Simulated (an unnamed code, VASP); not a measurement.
**One calculation of InGaAs2, two programs**

The input INCAR:

```
ALGO = Normal ; EDIFF = 1E-6
ENCUT = 520 ; GGA = PS
ISIF = 2 ; ISMEAR = 0
LASPH = T ; LCHARG = F
LREAL = F ; LWAVE = F
NBANDS = 26 ; NELM = 60
PREC = Accurate ; SIGMA = 0.15
```

The input KPOINTS:

```
k-points
0
Gamma
  12 12 8
```

The input POSCAR:

```
InGaAs2
1.0
    4.1441162563      0.0000000000      0.0000000000
    0.0000000000      4.1441162563      0.0000000000
    0.0000000000      0.0000000000      5.9039978377
In Ga As
1 1 2
Direct
    0.0000000000      0.0000000000      0.5000000000
    0.5000000000      0.5000000000      0.0000000000
    0.5000000000      0.0000000000      0.7697097069
    0.0000000000      0.5000000000      0.2302902931
```

Input for the unnamed code:

```yaml
crystal:
  lattice:
    - [4.1441162563, 0.0, 0.0]
    - [0.0, 4.1441162563, 0.0]
    - [0.0, 0.0, 5.9039978377]
  atoms:
    - { symbol: In, position: [0.0, 0.0, 0.5] }
    - { symbol: Ga, position: [0.5, 0.5, 0.0] }
    - { symbol: As, position: [0.5, 0.0, 0.7697097069] }
    - { symbol: As, position: [0.0, 0.5, 0.2302902931] }
basis:
  ecutwfc: 420
kpoints:
  mp_grid: { grid: [12, 12, 8] }
hamiltonian:
  xc: pbesol
scf:
  occupations: { method: gaussian, width: 0.15 }
output:
  forces: true
  stress: true
  eigenvalues: true
  write_density: true
  write_potential: true
  elf: true
  volumetric_format: npy
```

The cell comes from a database or a generator and needn't be the stable form of this composition.

Alike in both runs: task single point; functional PBEsol; k mesh 12 × 12 × 8; occupations gaussian, width 0.15 eV; no spin polarisation.

|  | VASP | unnamed code |
| --- | --- | --- |
| version | VASP 6.6.1 | unnamed code |
| potentials or method | VASP PAW PBE potentials, release 64 (In_d, Ga_d, As) | scalar-relativistic, plane waves, PAW |
| plane-wave cutoff (eV) | 520 | 420 |
| valence electrons in the cell | 36 | 56 |

|  | VASP | unnamed code | unnamed code less VASP |
| --- | --- | --- | --- |
| gap on the k mesh at the Fermi level (eV) | none | none | - |
| pressure (GPa) | 0.1 | 0.0 | -0.12 |

A gap of «none» marks a metal or a gap that the smearing closes. The functional is the same, so the differences come from potentials, cutoffs and numerics. The two sets of potentials don't hold the same shells in valence.

Caveats: the PAW data sets were made with another functional, which shifts forces and pressure a little (VASP).

How long it took:

|  | unnamed code | VASP |
| --- | --- | --- |
| wall time | 99 s | not given |
| run on | 1 thread | 1 core |
| processor | Intel Xeon at 2.5 GHz (Skylake/Cascade Lake) | Intel Xeon 8259CL |
| launch command | `dft run input.yaml --threads 1 --pin off --max-ram 2560MiB --backend cpu --events-out ev --progress --plain --runs-dir out` | `mpirun -np 1 vasp_std > vasp.out` |

Each run was timed once on a shared host, so it is rough. A time includes anything else that the run computed. The unnamed code was a development build.
